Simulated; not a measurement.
A crystal relaxed with r2SCAN+rVV10 in a PAW code has space group P3_221 (No. 154) and a = 4.300 Å, c = 9.806 Å.

```csv
atom,site,x,y,z
Xx,3a,0.0000,0.6982,0.3333
Se,3b,0.0000,0.5134,0.8333
```

With r2SCAN the valence top lies at k = (-0.052, -0.052, 0.396) and the conduction bottom at Γ, 1.07 eV higher; the smallest vertical gap, at Γ, is 1.12 eV. HSE06 gives an indirect gap of 1.45 eV, from k = (-0.052, -0.052, 0.396) to Γ; the least direct gap is 1.51 eV at Γ. The PBE0 gap is indirect, 2.05 eV (k = (-0.052, -0.052, 0.396) to Γ), below the direct gap of 2.12 eV at Γ. Meshes: r2SCAN 12×12×4, HSE06 6×6×2, PBE0 6×6×2.

Q: Which element is Xx?
A. Cd
B. Zn
C. Mg
D. Hg

A: D. Xx is Hg: a 6-atom cell of HgSe (P3_221) from a materials database. Hg is surrounded by 2 Se at 2.52 Å; Se is surrounded by 2 Hg at 2.52 Å.

The values are computed, spin-unpolarised, and not measurements.

Spin-orbit coupling is left out; in compounds of Pb, Bi, Tl or Hg it can lower a gap by up to about 1 eV, split its edges or invert the bands.

Where an edge lies off the special points, it is a point of the mesh or the k point where a search put PBE's edge or least direct gap, reused for the other functionals, whose own edges may lie a little apart.

Coordinates of k points refer to the reciprocal vectors of the primitive cell of the runs.

The meshes of the hybrids are coarse, so their gaps aren't converged to the digits shown.

Time and hardware: 7 timed runs behind this (inputs of 6 atoms) needed 25 s to 2.2 min of wall time each (median 53 s), on 2 threads of AMD EPYC 7R13 (Zen 3), plus one NVIDIA H100 GPU for 2 of the runs. Of these: PBE band structure, 39 s on 2 threads; r2SCAN+rVV10 relaxation, 2.2 min on 2 threads. The times give a sense of scale, and aren't a controlled comparison. The hosts were shared, so the times are rough. The program was a development build.
